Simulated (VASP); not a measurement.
# SnS (Fm-3m) in VASP: notebook

The runs below take SnS through single point, equation of state, with PBEsol, PBE.

Everything below comes from runs of VASP 6.6.1. Logs are shortened: lines on timing, memory, paths and dates and some standing lists are left out, and cuts for length are marked.

**1. Starting point**

It takes space group Fm-3m (No. 225, cubic). The conventional cell has a = 5.800 Å, b = 5.800 Å, c = 5.800 Å, α = 90.00°, β = 90.00°, γ = 90.00°. Around Sn (site symmetry m-3m) lie 6 S at 2.90 Å. S (site symmetry m-3m) is surrounded by 6 Sn at 2.90 Å.

Measurements of this composition are mostly on another form, of space group No. 62.

**2. Single point, PBEsol**

Contents of INCAR:

```
SYSTEM = SnS
  PREC = Accurate
  ENCUT = 520
  EDIFF = 1E-7
  ISMEAR = -1
  SIGMA = 0.05
  LREAL = .False.
  LASPH = .True.
  NELM = 100
  ALGO = Normal
  ISIF = 2
  LWAVE = .False.
  LCHARG = .False.
  GGA = PS
  NBANDS = 17
```

Contents of KPOINTS:

```
Automatic mesh
0
Gamma
  8 8 8
  0 0 0
```

Contents of POSCAR:

```
SnS
1.0
    0.0000000000      2.9000000000      2.9000000000
    2.9000000000      0.0000000000      2.9000000000
    2.9000000000      2.9000000000      0.0000000000
Sn S
1 1
Direct
    0.5000000000      0.5000000000      0.5000000000
    0.0000000000      0.0000000000      0.0000000000
```

Potentials or basis: VASP PAW PBE potentials, release 64 (Sn_d, S).

On the command line:

```sh
$ cat potpaw_PBE.64/Sn_d/POTCAR potpaw_PBE.64/S/POTCAR > POTCAR
$ mpirun -np 1 vasp_std > vasp.out
```

OUTCAR:

```text
SYSTEM = SnS
   PREC = Accurate
   ENCUT = 520
   EDIFF = 1E-7
   ISMEAR = -1
   LREAL = .False.
   LASPH = .True.
   NELM = 100
   ISIF = 2
   GGA = PS

 ion  position               nearest neighbor table
   1  0.500  0.500  0.500-   2 2.90   2 2.90   2 2.90   2 2.90   2 2.90   2 2.90
   2  0.000  0.000  0.000-   1 2.90   1 2.90   1 2.90   1 2.90   1 2.90   1 2.90

  LATTYP: Found a face centered cubic cell.
 ALAT       =     5.8000000000

  Lattice vectors:

 A1 = (   0.0000000000,   2.9000000000,   2.9000000000)
 A2 = (   2.9000000000,   0.0000000000,   2.9000000000)
 A3 = (   2.9000000000,   2.9000000000,   0.0000000000)

Analysis of symmetry for initial positions (statically):
=====================================================================
 Subroutine PRICEL returns:
 Original cell was already a primitive cell.

 Routine SETGRP: Setting up the symmetry group for a
 face centered cubic supercell.

 Subroutine GETGRP returns: Found 48 space group operations
 (whereof 48 operations were pure point group operations)
 out of a pool of 48 trial point group operations.

The static configuration has the point symmetry O_h .

Analysis of symmetry for dynamics (positions and initial velocities):
=====================================================================
 Subroutine PRICEL returns:
 Original cell was already a primitive cell.

 Routine SETGRP: Setting up the symmetry group for a
 face centered cubic supercell.

 Subroutine GETGRP returns: Found 48 space group operations
 (whereof 48 operations were pure point group operations)
 out of a pool of 48 trial point group operations.

The dynamic configuration has the point symmetry O_h .

 Subroutine INISYM returns: Found 48 space group operations
 (whereof 48 operations are pure point group operations),
 and found     1 'primitive' translations

----------------------------------------------------------------------------------------

                                     Primitive cell

  volume of cell :      48.7780

  direct lattice vectors                    reciprocal lattice vectors
     0.000000000  2.900000000  2.900000000    -0.172413793  0.172413793  0.172413793
     2.900000000  0.000000000  2.900000000     0.172413793 -0.172413793  0.172413793
     2.900000000  2.900000000  0.000000000     0.172413793  0.172413793 -0.172413793

  length of vectors
     4.101219331  4.101219331  4.101219331     0.298629450  0.298629450  0.298629450

  position of ions in fractional coordinates (direct lattice)
[... 79 lines left out ...]
   EDIFF  = 0.1E-06   stopping-criterion for ELM
   LREAL  =      F    real-space projection
   EDIFFG = 0.1E-05   stopping-criterion for IOM
   NSW    =      0    number of steps for IOM
   IBRION =     -1    ionic relax: 0-MD 1-quasi-New 2-CG
   NFREE  =      0    steps in history (QN), initial steepest desc. (CG)
   ISIF   =      2    stress and relaxation
   ISYM   =      2    0-nonsym 1-usesym 2-fastsym
   POTIM  = 0.5000    time-step for ionic-motion
   TEBEG  =    0.0;   TEEND  =   0.0 temperature during run
   PSTRESS=    0.0 pullay stress
   NELECT =      20.0000    total number of electrons
   NUPDOWN=      -1.0000    fix difference up-down
   EMIN   =  10.00;   EMAX   =-10.00  energy-range for DOS
   EFERMI =   0.00;   METHOD = LEGACY
   ISMEAR =    -1;   SIGMA  =   0.05  broadening in eV -4-tet -1-fermi 0-gaus
   EFERMI_NEDOS =   21; number of points for ismear=-14 and -15
   IALGO  =     38    algorithm
   IMIX   =      4    mixing-type and parameters
     AMIX     =   0.40;   BMIX     =  1.00
     AMIX_MAG =   1.60;   BMIX_MAG =  1.00
  volume/ion in A,a.u.               =      24.39       164.59
  Fermi-wavevector in a.u.,A,eV,Ry     =   1.216214  2.298312 20.125434  1.479178
  Thomas-Fermi vector in A             =   2.351576
   LORBIT       =      0    0 simple, 1 ext, 2 COOP (PROOUT), +10 PAW based schemes
   GGA     = PS    functional components
   LHFCALC =     F    Hartree Fock is set to
   AEXX    =    0.0000 exact exchange contribution
   IVDW    =     0    specifies the selected vdW correction
   LEPSILON=     F    determine dielectric tensor
   LRPA    =     F    only Hartree local field effects (RPA)
 non-spin polarized calculation
  energy-cutoff  :      520.00
  volume of cell :       48.78
 maximum number of plane-waves:      1363
 NGX is ok and might be reduce to    32
   NGX = 15   NGY = 15   NGZ = 15

 number of electron      19.9999995 magnetization

 Free energy of the ion-electron system (eV)
  ---------------------------------------------------
  ext. energy  EPLUGINS =         0.00000000
  ---------------------------------------------------
  free energy    TOTEN  =        -9.51118873 eV

  energy without entropy =       -9.51114659  energy(sigma->0) =       -9.51116766

 E-fermi :   6.6911     XC(G=0): -10.0126

 val. band max:        6.4024008961   @ k =   0.5000   0.0000   0.0000
 cond. band min:       7.0673867925   @ k =  -0.3750   0.1250   0.0000
 fundamental gap:      0.6649858964
 Fermi energy:         6.6910630602

 k-point     1 :       0.0000    0.0000    0.0000
  band No.  band energies     occupation
      1     -15.0401      2.00000
      2     -15.0401      2.00000
      3     -15.0401      2.00000
      4     -15.0335      2.00000
      5     -15.0335      2.00000
      6      -7.5288      2.00000
[... 457 lines left out ...]
      4     -15.0258      2.00000
      5     -15.0178      2.00000
      6      -6.2150      2.00000
[... 9 lines left out ...]
     16      17.3325      0.00000
     17      17.5174      0.00000

 [... further k-points ...]

------------------------ aborting loop because EDIFF is reached ----------------------------------------

  FORCE on cell =-STRESS in cart. coord.  units (eV):
  Direction    XX          YY          ZZ          XY          YZ          ZX
  --------------------------------------------------------------------------------------
  -------------------------------------------------------------------------------------
  Total       -0.5532534     -0.5532534     -0.5532534     -0.0000000      0.0000000     -0.0000000
  in kB      -18.1723343    -18.1723343    -18.1723343     -0.0000000      0.0000000     -0.0000000
  external PRESSURE =     -18.1723343 kB  Pullay stress =       0.0000000 kB

 VOLUME and BASIS-vectors are now :
 -----------------------------------------------------------------------------
  energy-cutoff  :      520.00
  volume of cell :       48.78
      direct lattice vectors                 reciprocal lattice vectors
     0.000000000  2.900000000  2.900000000    -0.172413793  0.172413793  0.172413793
     2.900000000  0.000000000  2.900000000     0.172413793 -0.172413793  0.172413793
     2.900000000  2.900000000  0.000000000     0.172413793  0.172413793 -0.172413793

 POSITION                                       TOTAL-FORCE (eV/Angst)
 -----------------------------------------------------------------------------------
      2.90000      2.90000      2.90000        -0.000000      0.000000     -0.000000
      0.00000      0.00000      0.00000         0.000000     -0.000000      0.000000
 -----------------------------------------------------------------------------------
    total drift:                                0.000000     -0.000000      0.000000

  FREE ENERGIE OF THE ION-ELECTRON SYSTEM (eV)
  ---------------------------------------------------
  free  energy   TOTEN  =        -9.5111887347 eV

  energy  without entropy=       -9.5111465890  energy(sigma->0) =       -9.51116766
```

OSZICAR:

```text
N       E                     dE             d eps       ncg     rms          rms(c)
DAV:   1     0.122664953598E+03    0.12266E+03   -0.99578E+03   987   0.153E+03
DAV:   2     0.187310779579E+01   -0.12079E+03   -0.11729E+03  1027   0.334E+02
DAV:   3    -0.949212473446E+01   -0.11365E+02   -0.11265E+02  1257   0.885E+01
DAV:   4    -0.977751996830E+01   -0.28540E+00   -0.28517E+00  1198   0.150E+01
DAV:   5    -0.978447024572E+01   -0.69503E-02   -0.69491E-02  1343   0.236E+00    0.567E+00
DAV:   6    -0.951397825530E+01    0.27049E+00   -0.75291E-01  1427   0.532E+00    0.366E+00
DAV:   7    -0.951192715447E+01    0.20511E-02   -0.78765E-02  1194   0.138E+00    0.174E+00
DAV:   8    -0.951127528790E+01    0.65187E-03   -0.84405E-03  1167   0.728E-01    0.896E-02
DAV:   9    -0.951113898086E+01    0.13631E-03   -0.13116E-03  1468   0.232E-01    0.595E-02
DAV:  10    -0.951118773179E+01   -0.48751E-04   -0.14689E-04  1188   0.881E-02    0.142E-02
DAV:  11    -0.951118892170E+01   -0.11899E-05   -0.71811E-06  1282   0.182E-02    0.588E-03
DAV:  12    -0.951118881295E+01    0.10875E-06   -0.62819E-07  1264   0.669E-03    0.216E-03
DAV:  13    -0.951118873470E+01    0.78245E-07   -0.50028E-08   774   0.156E-03
   1 F= -.95111887E+01 E0= -.95111677E+01  d E =-.421457E-04
```

It took 14 s on 1 thread of Intel Xeon Platinum 8488C (Sapphire Rapids), shared host; peak memory 0.17 GiB.

What came out:

```yaml
Free_energy: -9.5112 eV
Pressure: -1.8 GPa
Band_gap_on_the_k_mesh: 0.67 eV, indirect (least direct gap 0.72 eV)
```

Caveat: the PAW data sets were made with another functional, which shifts forces and pressure a little; spin-orbit coupling is left out, which moves the levels of the heavy elements.

**3. Equation of state, PBEsol, 22.93 Å³/atom (volume scaled by 0.94)**

INCAR is that of step 2.

KPOINTS is that of step 2.

Contents of POSCAR:

```
SnS
1.0
    0.0000000000      2.8407997153      2.8407997153
    2.8407997153      0.0000000000      2.8407997153
    2.8407997153      2.8407997153      0.0000000000
Sn S
1 1
Direct
    0.5000000000      0.5000000000      0.5000000000
    0.0000000000      0.0000000000      0.0000000000
```

Potentials or basis: VASP PAW PBE potentials, release 64 (Sn_d, S).

On the command line:

```sh
$ cat potpaw_PBE.64/Sn_d/POTCAR potpaw_PBE.64/S/POTCAR > POTCAR
$ mpirun -np 1 vasp_std > vasp.out
```

Run time: 17 s. Hardware: 1 thread of Intel Xeon Platinum 8488C (Sapphire Rapids), shared host; peak memory 0.17 GiB.

Results (log left out):

| Quantity | Value |
| --- | --- |
| Free energy | -9.5102 eV |
| Pressure | 2.0 GPa |
| Band gap on the k mesh | 0.73 eV, indirect (least direct gap 0.81 eV) |

Caveat: the PAW data sets were made with another functional, which shifts forces and pressure a little; spin-orbit coupling is left out, which moves the levels of the heavy elements.

**4. Equation of state, PBEsol, 23.41 Å³/atom (volume scaled by 0.96)**

INCAR is that of step 3.

KPOINTS is that of step 3.

Contents of POSCAR:

```
SnS
1.0
    0.0000000000      2.8608060062      2.8608060062
    2.8608060062      0.0000000000      2.8608060062
    2.8608060062      2.8608060062      0.0000000000
Sn S
1 1
Direct
    0.5000000000      0.5000000000      0.5000000000
    0.0000000000      0.0000000000      0.0000000000
```

On the command line:

```sh
$ cat potpaw_PBE.64/Sn_d/POTCAR potpaw_PBE.64/S/POTCAR > POTCAR
$ mpirun -np 1 vasp_std > vasp.out
```

Wall time 17 s (1 thread of Intel Xeon Platinum 8488C (Sapphire Rapids), shared host); peak memory 0.17 GiB.

It converged, with:

* Free energy: -9.5184 eV
* Pressure: 0.6 GPa
* Band gap on the k mesh: 0.71 eV, indirect (least direct gap 0.83 eV)

Caveat: the PAW data sets were made with another functional, which shifts forces and pressure a little; spin-orbit coupling is left out, which moves the levels of the heavy elements.

**5. Equation of state, PBEsol, 23.90 Å³/atom (volume scaled by 0.98)**

INCAR is that of step 4.

KPOINTS is that of step 4.

Contents of POSCAR:

```
SnS
1.0
    0.0000000000      2.8805363263      2.8805363263
    2.8805363263      0.0000000000      2.8805363263
    2.8805363263      2.8805363263      0.0000000000
Sn S
1 1
Direct
    0.5000000000      0.5000000000      0.5000000000
    0.0000000000      0.0000000000      0.0000000000
```

On the command line:

```sh
$ cat potpaw_PBE.64/Sn_d/POTCAR potpaw_PBE.64/S/POTCAR > POTCAR
$ mpirun -np 1 vasp_std > vasp.out
```

It took 17 s on 1 thread of Intel Xeon Platinum 8488C (Sapphire Rapids), shared host; peak memory 0.17 GiB.

The run converged. Its results:

| Item | Value |
| --- | --- |
| Free energy | -9.5184 eV |
| Pressure | -0.7 GPa |
| Band gap on the k mesh | 0.69 eV, indirect (least direct gap 0.82 eV) |

Caveat: the PAW data sets were made with another functional, which shifts forces and pressure a little; spin-orbit coupling is left out, which moves the levels of the heavy elements.

**6. Equation of state, PBEsol, 24.88 Å³/atom (volume scaled by 1.02)**

INCAR is that of step 5.

KPOINTS is that of step 5.

Contents of POSCAR:

```
SnS
1.0
    0.0000000000      2.9192058577      2.9192058577
    2.9192058577      0.0000000000      2.9192058577
    2.9192058577      2.9192058577      0.0000000000
Sn S
1 1
Direct
    0.5000000000      0.5000000000      0.5000000000
    0.0000000000      0.0000000000      0.0000000000
```

Potentials or basis: VASP PAW PBE potentials, release 64 (Sn_d, S).

On the command line:

```sh
$ cat potpaw_PBE.64/Sn_d/POTCAR potpaw_PBE.64/S/POTCAR > POTCAR
$ mpirun -np 1 vasp_std > vasp.out
```

It took 14 s on 1 thread of Intel Xeon Platinum 8488C (Sapphire Rapids), shared host; peak memory 0.18 GiB.

It converged, with:

- Free energy: -9.4974 eV
- Pressure: -2.8 GPa
- Band gap on the k mesh: 0.62 eV, direct

Caveat: the PAW data sets were made with another functional, which shifts forces and pressure a little; spin-orbit coupling is left out, which moves the levels of the heavy elements.

**7. Equation of state, PBEsol, 25.36 Å³/atom (volume scaled by 1.04)**

INCAR is that of step 6.

KPOINTS is that of step 6.

Contents of POSCAR:

```
SnS
1.0
    0.0000000000      2.9381622711      2.9381622711
    2.9381622711      0.0000000000      2.9381622711
    2.9381622711      2.9381622711      0.0000000000
Sn S
1 1
Direct
    0.5000000000      0.5000000000      0.5000000000
    0.0000000000      0.0000000000      0.0000000000
```

On the command line:

```sh
$ cat potpaw_PBE.64/Sn_d/POTCAR potpaw_PBE.64/S/POTCAR > POTCAR
$ mpirun -np 1 vasp_std > vasp.out
```

Wall time 15 s (1 thread of Intel Xeon Platinum 8488C (Sapphire Rapids), shared host); peak memory 0.18 GiB.

Results (log left out):

```
Free energy            : -9.4776 eV
Pressure               : -3.8 GPa
Band gap on the k mesh : 0.53 eV, direct
```

Caveat: the PAW data sets were made with another functional, which shifts forces and pressure a little; spin-orbit coupling is left out, which moves the levels of the heavy elements.

**8. Equation of state, PBEsol, 25.85 Å³/atom (volume scaled by 1.06)**

INCAR is that of step 7.

KPOINTS is that of step 7.

Contents of POSCAR:

```
SnS
1.0
    0.0000000000      2.9568771850      2.9568771850
    2.9568771850      0.0000000000      2.9568771850
    2.9568771850      2.9568771850      0.0000000000
Sn S
1 1
Direct
    0.5000000000      0.5000000000      0.5000000000
    0.0000000000      0.0000000000      0.0000000000
```

On the command line:

```sh
$ cat potpaw_PBE.64/Sn_d/POTCAR potpaw_PBE.64/S/POTCAR > POTCAR
$ mpirun -np 1 vasp_std > vasp.out
```

It took 14 s on 1 thread of Intel Xeon Platinum 8488C (Sapphire Rapids), shared host; peak memory 0.18 GiB.

The run converged. Its results:

```
Free energy            : -9.4525 eV
Pressure               : -4.6 GPa
Band gap on the k mesh : 0.45 eV, direct
```

Caveat: the PAW data sets were made with another functional, which shifts forces and pressure a little; spin-orbit coupling is left out, which moves the levels of the heavy elements.

**9. Equation of state, PBEsol**

Potentials or basis: VASP PAW PBE potentials, release 64 (Sn_d, S).

This step only gathers the single runs of the series.

What came out:

- Equilibrium volume: 23.66 Å³/atom
- Bulk modulus: 61 GPa
- Pressure derivative of the bulk modulus: 4.1

Energy against volume, from the lowest point:
```
volume (Å³/atom)  energy (meV/atom)
          22.926               4.12
          23.413               0.04
          23.901               0.00
          24.389               3.63
          24.877              10.54
          25.365              20.43
          25.852              33.00
```

Caveat: the PAW data sets were made with another functional, which shifts forces and pressure a little.

(Part 1 of 2 ends here.)
